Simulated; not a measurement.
**How much do the gradients of BI₃ depend on the method?**

Cell: a COD entry whose atoms were relaxed with PBE, the cell held.

```
CELL_PARAMETERS angstrom
6.99090 0.00000 0.00000
-3.49545 6.05430 0.00000
0.00000 0.00000 7.36420
ATOMIC_POSITIONS crystal
B 0.33333 0.66667 0.25000
B 0.66667 0.33333 0.75000
I 0.03981 0.35363 0.25000
I 0.68618 0.03981 0.75000
I 0.64637 0.68618 0.25000
I 0.96019 0.64637 0.75000
I 0.31382 0.96019 0.25000
I 0.35363 0.31382 0.75000
```

Atoms are numbered from 1 in the order listed; like atoms form one site, named after its first atom.

First run. All values are calculated (DFT, PBE, plane waves and PAW, scalar-relativistic, 420 eV cutoff, Γ-centred 5×5×4 k-points, Fermi–Dirac smearing 0.02 eV), not measured.

```csv
site,atom,V_zz (10²¹ V/m²),η
B,1,2.00,0.00
I,3,70.4,0.49
```

Second run. The same atoms and settings, except that spin–orbit coupling is included (fully relativistic PAW files).

Problem. Given the first result, estimate the second.

Solution. 

```
site  atom  V_zz     η  change of V_zz
   B     1  1.94  0.00           -0.06
   I     3  69.8  0.48           -0.63
```

The largest change of V_zz is on I, from 70.4 to 69.8. In per cent, |V_zz| changes by -3 on B, -1 on I (all sites that start above 0.5).

Time and hardware: of two timed runs behind this (inputs of 8 atoms), the shorter took 17 s of wall time and the longer 46 s, on 4 threads of Intel Xeon Platinum 8488C (Sapphire Rapids). Launch command: `dft run input.yaml --threads 4 --pin off --max-ram 8192MiB --backend cpu --events-out ev --progress --plain --runs-dir out`. The hosts were shared, and the program was a development build.
